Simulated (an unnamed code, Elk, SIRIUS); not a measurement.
**LaP: programs and potentials compared**

```
La P
1.0
     0.00000    3.01250    3.01250
     3.01250    0.00000    3.01250
     3.01250    3.01250    0.00000
La P
1 1
Direct
  0.00000 0.00000 0.00000
  0.50000 0.50000 0.50000
```

Alike in all runs: task equation of state; functional PBEsol; k mesh 8 × 8 × 8; occupations fermi-dirac, width 0.05 eV; no spin polarisation; no spin-orbit coupling.

```
                        program and potentials  plane-wave cutoff (eV)  notes  equilibrium volume (Å³/atom)  bulk modulus (GPa)
         Elk, all-electron APW+lo, large basis                       -      -                         26.72                76.9
unnamed code, all-electron LAPW, scalar-relativistic                       -      -                         26.72                76.9
 SIRIUS, all-electron FP-LAPW, apw+lo standard                       -      -                         26.72                76.9
```

All agree on the equilibrium volume. All agree on the bulk modulus.

The functional is the same throughout but for its coding, so the spread measures potentials, basis and numerics; runs on potential files found faulty are left out.
